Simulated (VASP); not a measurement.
Runs of VASP 6.6.1 on GaS. The cell holds a slab with vacuum, 4 atoms: a = 3.589 Å, b = 3.589 Å, c = 22.650 Å, α = 90.00°, β = 90.00°, γ = 120.00°. 

```tsv
task	level	cell	k mesh	cutoff (eV)	dipole correction	grid for exact exchange (PRECFOCK)	screening parameter	exchange at q = 0	gap on the mesh (eV)	largest force (eV/Å)
band structure	PBE+D3(BJ)	P-6m2, 63.17 Å³/atom	9 × 9 × 1	520	yes	-	-	-	2.58	-
relaxation of cell and atoms	PBE+D3(BJ)	relaxed	12 × 12 × 1	600	-	-	-	-	2.56	-
band structure	HSE06	P-6m2, 63.17 Å³/atom	9 × 9 × 1	520	yes	Fast	0.2 1/A	-	3.37	(b)
band structure	PBE0	P-6m2, 63.17 Å³/atom	9 × 9 × 1	520	yes	Fast	-	truncated	4.06	(a)
```

Alike in all rows: potentials or basis VASP PAW PBE potentials, release 64 (S, Ga_d); no spin polarisation; smearing gaussian 0.03 eV.

Task: Estimate the missing entries.

Result: (a) 0.29; (b) 0.28.

Caveats: the PAW data sets were made with another functional, which shifts forces and pressure a little (some runs).

A k mesh can miss the band edges, and the runs leave out spin-orbit coupling on Ga.

Wall-clock times with 4 atoms in the input: PBE+D3(BJ) band structure, 93 s; PBE+D3(BJ) cell relaxation, 6.8 min; HSE06 band structure, 30 min; PBE0 band structure, 51 min. They ran on 4 MPI ranks of Intel Xeon Platinum 8488C (Sapphire Rapids). Each time covers all that its run computed. The hosts were shared, so the times are rough.
